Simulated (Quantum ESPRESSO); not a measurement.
A calculation with Quantum ESPRESSO 7.5 of ErAs (native input, structure typed inline):

File pw.in:

```
&CONTROL
  calculation = 'scf'
  prefix = 'pwscf'
  outdir = './tmp'
  pseudo_dir = './pseudo'
  tprnfor = .true.
  tstress = .true.
  disk_io = 'low'
/
&SYSTEM
  ibrav = 0
  nat = 2
  ntyp = 2
  ecutwfc = 55
  ecutrho = 440
  nbnd = 24
  input_dft = 'pbesol'
  occupations = 'smearing'
  smearing = 'fd'
  degauss = 0.00367493
  nspin = 2
  starting_magnetization(1) = 0.1364
  starting_magnetization(2) = 0
/
&ELECTRONS
  conv_thr = 4d-10
  electron_maxstep = 120
  mixing_beta = 0.3
/
ATOMIC_SPECIES
Er   167.2590 Er.paw.z_22.atompaw.wentzcovitch.v1.2.upf
As    74.9216 As.pbe-n-rrkjus_psl.0.2.UPF
CELL_PARAMETERS angstrom
   0.0000000000    2.8660000000    2.8660000000
   2.8660000000    0.0000000000    2.8660000000
   2.8660000000    2.8660000000    0.0000000000
ATOMIC_POSITIONS crystal
Er     0.0000000000    0.0000000000    0.0000000000
As     0.5000000000    0.5000000000    0.5000000000
K_POINTS automatic
8 8 8 0 0 0
```

File pp_density.in:

```
&INPUTPP
  prefix = 'pwscf'
  outdir = './tmp'
  filplot = 'density.dat'
  plot_num = 0
/
&PLOT
  nfile = 1
  filepp(1) = 'density.dat'
  iflag = 3
  output_format = 6
  fileout = 'density.cube'
/
```

Contents of pp_potential.in:

```
&INPUTPP
  prefix = 'pwscf'
  outdir = './tmp'
  filplot = 'potential.dat'
  plot_num = 11
/
&PLOT
  nfile = 1
  filepp(1) = 'potential.dat'
  iflag = 3
  output_format = 6
  fileout = 'potential.cube'
/
```

The input pp_spin.in:

```
&INPUTPP
  prefix = 'pwscf'
  outdir = './tmp'
  filplot = 'spin.dat'
  plot_num = 6
/
&PLOT
  nfile = 1
  filepp(1) = 'spin.dat'
  iflag = 3
  output_format = 6
  fileout = 'spin.cube'
/
```

Potentials or basis: SSSP 1.3 efficiency PBE.

Launch:

```bash
$ OMP_NUM_THREADS=1 mpirun -n 2 pw.x -nk 2 -in pw.in > pw.out
$ OMP_NUM_THREADS=1 mpirun -n 1 pp.x -in pp_density.in > pp_density.out
$ OMP_NUM_THREADS=1 mpirun -n 1 pp.x -in pp_potential.in > pp_potential.out
$ OMP_NUM_THREADS=1 mpirun -n 1 pp.x -in pp_spin.in > pp_spin.out
```

Problem. Write the same calculation in another form: ASE script, Cartesian positions.

Solution. As run:

run.py

```python
import numpy as np
from ase.calculators.espresso import Espresso, EspressoProfile
from ase.io import read

atoms = read('ErAs.xyz')
atoms.set_initial_magnetic_moments([3.0, 0.0])

input_data = {
    'control': {'calculation': 'scf', 'prefix': 'pwscf', 'outdir': './tmp', 'tprnfor': True, 'tstress': True, 'disk_io': 'nowf'},
    'system': {'ecutwfc': 55.0, 'ecutrho': 440.0, 'nbnd': 24, 'input_dft': 'pbesol', 'occupations': 'smearing', 'smearing': 'fd', 'degauss': 0.00367493, 'nspin': 2},
    'electrons': {'conv_thr': 4e-10, 'electron_maxstep': 120, 'mixing_beta': 0.3},
}
pseudopotentials = {'Er': 'Er.paw.z_22.atompaw.wentzcovitch.v1.2.upf', 'As': 'As.pbe-n-rrkjus_psl.0.2.UPF'}
profile = EspressoProfile(command='mpirun -n 2 pw.x -nk 2', pseudo_dir='pseudo')
dft = Espresso(profile=profile, input_data=input_data, pseudopotentials=pseudopotentials, kpts=(8, 8, 8), koffset=(0, 0, 0))
atoms.calc = dft

print(f'energy {atoms.get_potential_energy():.8f} eV')
print('forces (eV/A)')
print(np.round(atoms.get_forces(), 6))
print('stress (eV/A^3, Voigt)')
print(np.round(atoms.get_stress(), 8))
print(f'Fermi level {dft.get_fermi_level():.4f} eV')
```

ErAs.xyz

```xyz
2
Lattice="0.0000000000 2.8660000000 2.8660000000 2.8660000000 0.0000000000 2.8660000000 2.8660000000 2.8660000000 0.0000000000" Properties=species:S:1:pos:R:3 pbc="T T T"
Er     0.0000000000      0.0000000000      0.0000000000
As     2.8660000000      2.8660000000      2.8660000000
```

Potentials or basis: SSSP 1.3 efficiency PBE.

Run with:

```console
$ OMP_NUM_THREADS=1 python run.py
```

Both were run:

|  | native input, structure typed inline | ASE script, Cartesian positions |
| --- | --- | --- |
| Pressure | -0.7 GPa | -0.7 GPa |
| Band gap on the k mesh | none (metal or under the smearing width) | none (metal or under the smearing width) |
| Net moment | 2.77 μB per cell | 2.77 μB per cell |
| Absolute moment | 2.77 μB per cell | 2.77 μB per cell |
| Site moments | Er +2.65; As +0.06 μB | Er +2.65; As +0.06 μB |
| Valence electrons inside the program's atomic spheres | Er 19.61; As 3.79 | Er 19.61; As 3.79 |

Keys that steer only the numerical path or the files written may differ.

Caveat: the potentials were made for another functional, which shifts forces and pressure; the magnetic or orbital state may not be the lowest; spin-orbit coupling is left out, which moves the levels of the heavy elements; without U or exact exchange the f levels are misplaced, which can close gaps and shift moments and volumes.

Time and hardware: of two timed runs behind this (PBEsol single point; inputs of 2 atoms), the shorter needed 73 s of wall time and the longer 82 s, on 2 MPI ranks of Arm Neoverse V2. The hosts were shared with other jobs.
